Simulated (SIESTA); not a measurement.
ScBi under changes of volume

One of the cells (27.875 Å³/atom); the others are scaled copies at fixed shape and fractional positions:

```
Bi Sc
1.0
     0.00000    3.03205    3.03205
     3.03205    0.00000    3.03205
     3.03205    3.03205    0.00000
Bi Sc
1 1
Direct
  0.00000 0.00000 0.00000
  0.50000 0.50000 0.50000
```

The cell comes from a database or a generator and needn't be the stable form of this composition.

| Quantity | Value |
| --- | --- |
| Program | SIESTA 5.4.2 |
| Functional | PBE |
| Potentials or basis | PseudoDojo 0.4 standard (PBE files) |
| Basis | DZP (energy shift 0.002 Ry; radii capped at 9.5 bohr) |
| Grid cutoff | 800 Ry |
| Energy shift | 0.002 Ry |
| k mesh | 8 × 8 × 8 |
| Occupations | fermi-dirac, width 0.05 eV |
| Spin | no spin polarisation |

| volume (Å³/atom) | energy over the lowest point (meV/atom) | pressure (GPa) |
| --- | --- | --- |
| 25.688 | 30.16 | 5.1 |
| 26.235 | 15.53 | 3.5 |
| 26.781 | ? | ? |
| 27.875 | 0.00 | -0.3 |
| 28.421 | 2.89 | -1.4 |
| 28.968 | 9.24 | -2.3 |

What does the run at 26.781 Å³/atom give?

Energy over the lowest point 5.85 meV/atom; pressure 2.1 GPa.

Worked out: A Birch-Murnaghan fit of order 3 (a polynomial in V^(-2/3)) to the other rows has its minimum at 27.72 Å³/atom with B0 = V·E''(V) = 58 GPa and B' = 3.7. It gives 5.93 meV/atom at 26.781 Å³/atom, against the run's 5.85, and -dE/dV = 2.1 GPa, against 2.1.

Energies are extrapolated to zero smearing.

Caveats: semicore shells carry a single zeta, which can move pressures by several GPa and volumes by a few percent; the basis of atomic orbitals isn't converged, which shifts pressures, moduli and gaps.

Cost: 6 timed runs behind this (PBE single point; inputs of 2 atoms) needed 43 to 52 s of wall time each (median 48 s), on one thread of Intel Xeon 6975P-C (Granite Rapids). Launch command of the longest: `siesta ScBi.fdf > ScBi.out 2>&1`. The hosts were shared with other jobs, which can slow a run.
